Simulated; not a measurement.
Runs of the program on SrCo2P2. Symmetry: I4/mmm, No. 139, tetragonal system. The conventional cell has a = 3.794 Å, b = 3.794 Å, c = 11.610 Å, α = 90.00°, β = 90.00°, γ = 90.00°. Sr (site symmetry 4/mmm) has 8 P at 3.18 Å and 8 Co at 3.47 Å as nearest neighbours. Around Co (site symmetry -4m2) lie 4 P at 2.24 Å. P (site symmetry 4mm) is surrounded by 4 Co at 2.24 Å.

| level | pressure (GPa) | moment (μB) | relaxed volume (Å³/atom) |
| --- | --- | --- | --- |
| PBEsol+D4 | 0.0 | 0.50 | (b) |
| revPBE+D3(BJ) | 0.0 | 0.59 | 15.56 |
| RPBE+D4 | 0.0 | 0.63 | 15.99 |
| BLYP+D3(BJ) | 0.0 | 0.64 | (a) |
| revPBE+D4 | 0.0 | 0.61 | 15.96 |

Alike in all rows: task relaxation of cell and atoms; potentials or basis built-in PAW; spin collinear, ferromagnetic start; cell relaxed; k mesh 10 × 10 × 10; cutoff (eV) 420; smearing fermi-dirac 0.05 eV.

**Question.** Fill in the values left out.

**Answer.** (a) 15.93; (b) 15.51.

Caveats: the plane-wave basis is chosen anew once the cell has moved, so the energies of steps on either side of that aren't comparable; the PAW data sets come from PBE, with cores solved anew for the run's functional, which leaves a small shift of forces and pressure; pairwise dispersion overbinds metals, which lowers pressure and volume (some runs).

Wall times with 5 atoms in the input: PBEsol+D4 cell relaxation, 69 s; RPBE+D4 cell relaxation, 81 s; revPBE+D3(BJ) cell relaxation, 2 min; BLYP+D3(BJ) cell relaxation, 2 min; revPBE+D4 cell relaxation, 2.3 min. They ran on 2 threads of AMD EPYC 9R14 (Zen 4) or Intel Xeon Platinum 8259CL (Skylake/Cascade Lake). This isn't a like-for-like benchmark. The hosts were shared with other jobs. The program was a development build.
